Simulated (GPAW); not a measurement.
Here is a GPAW 26.7.0 calculation.

File run.py:

```python
from ase.calculators.mixing import SumCalculator
from ase.filters import FrechetCellFilter
from ase.io import read, write
from ase.optimize import BFGS
from dftd3.ase import DFTD3
from gpaw import GPAW, PW

atoms = read('Be.xyz')

calc = GPAW(mode=PW(800),
            xc='RPBE',
            kpts={'size': (15, 15, 15), 'gamma': True},
            occupations={'name': 'fermi-dirac', 'width': 0.1},
            nbands=7,
            convergence={'density': 1e-05, 'forces': 0.0001},
            maxiter=150,
            txt='gpaw.txt')
atoms.calc = SumCalculator([calc, DFTD3(method='rpbe', damping='d3bj')])
opt = BFGS(FrechetCellFilter(atoms), trajectory='relax.traj', logfile='-')
done = opt.run(fmax=0.01, steps=60)
calc.write('gs.gpw')
write('result.traj', atoms)
print('Converged:', done)
print('Cell:', atoms.cell.cellpar().round(4))
print('Volume:', round(atoms.get_volume(), 4))
print(atoms.get_scaled_positions().round(5))
```

Be.xyz

```xyz
1
Lattice="2.1704691600 0.0000000000 0.0000000000 -0.7234897198 2.0463379486 0.0000000000 -0.7234897198 -1.0231689739 1.7721806484" Properties=species:S:1:pos:R:3 pbc="T T T"
Be     0.0000000000      0.0000000000      0.0000000000
```

Potentials or basis: the program's PAW data sets (release 1.2.1) made for this functional, pw.

The run is started by

```console
$ OMP_NUM_THREADS=1 python run.py
```

**Question.** Predict the band gap on the k mesh.

**Answer.** None (metal or under the smearing width).

**Question.** Predict the relaxed cell.

**Answer.** a = 2.043 Å, b = 2.043 Å, c = 2.043 Å, α = 109.47°, β = 109.47°, γ = 109.47°.

**Question.** Predict the space group after relaxing (to 0.05 Å).

**Answer.** Im-3m (No. 229).

Step by step:
| step | energy change (eV) | largest force (eV/Å) | pressure (GPa) | volume (Å³) |
| --- | --- | --- | --- | --- |
| 1 | 0.0000 | 0.0000 | -21.92 | 7.87 |
| 2 | -0.0441 | 0.0000 | -17.56 | 7.52 |
| 3 | -0.1011 | 0.0000 | 2.31 | 6.47 |
| 4 | -0.1018 | 0.0000 | -0.16 | 6.57 |

Caveat: the real-space grid changes only in steps as the cell moves; the volume moved by over 15 % at a fixed basis, so the end points are rough; pairwise dispersion overbinds metals, which lowers pressure and volume.

The RPBE+D3(BJ) cell relaxation behind this took 23 s of wall time on one thread of Arm Neoverse V1. The host was shared with other jobs, which can slow a run.
